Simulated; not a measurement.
# Calculated ¹⁷⁵Lu NMR of the central transition for Lu2CdSe4

Cell: a computed structure from the Materials Project (it need not be an observed phase), taken as it stands.

Space group Fd-3m:1 (No. 227); a = 11.5411 Å.

| site | Wyckoff | site symmetry | x | y | z |
| --- | --- | --- | --- | --- | --- |
| Lu | 16c | .-3m | 0.6250 | 0.3750 | 0.8750 |
| Cd | 8b | -43m | 0.2500 | 0.2500 | 0.7500 |
| Se | 32e | .3m | 0.3830 | 0.6170 | 0.1170 |

One atom of each set is listed; the run and its k-mesh use a cell of 14 atoms with edges of 8.16, 8.16, 8.16 Å.

Level of theory: DFT, r2SCAN, plane waves and PAW, scalar-relativistic, 500 eV cutoff, Γ-centred 4×4×4 k-points, Fermi–Dirac smearing 0.02 eV.

¹⁷⁵Lu has I = 7/2 and Q = 3490 mb (Pyykkö 2018); at 28.2 T its Larmor frequency is ν₀ = 137.1 MHz (from the bare nuclear moment; shielding lowers the observed one by a per cent or two). Only the quadrupole interaction is simulated: positions count from each site's isotropic chemical shift, and J coupling is left out, as are shift anisotropy and dipolar coupling, which fast spinning averages.

Problem. What does the ¹⁷⁵Lu spectrum (fast magic-angle spinning) show for each site?

Solution. 

```tsv
site	first shell	C_Q (MHz)	η	P_Q (MHz)	δ_QIS (ppm)	breadth (kHz)
Lu	6 Se at 2.80 Å	5.16	0.00	5.16	-3.61	1.06
```

δ_QIS = −(ν_Q²/30ν₀²)[I(I+1) − 3/4](1 + η²/3) × 10⁶ ppm with ν_Q = 3|C_Q|/[2I(2I−1)]; it falls as 1/B₀² in ppm, and the breadth as 1/B₀ in kHz.

An axis of threefold or higher order runs through Lu, so V_zz lies along it and η is zero.

Without spin–orbit coupling the gradients at and beside Lu can be off by some per cent, at some sites by more.

The run took 3.2 min of wall time (3.2 min of CPU time) and 1.8 GiB at its peak, on 1 thread of Arm Neoverse N1 (aarch64; 8 cores open to the job, memory cap 2.5 GiB, no GPU), a shared host with a load of 0.5 a core.
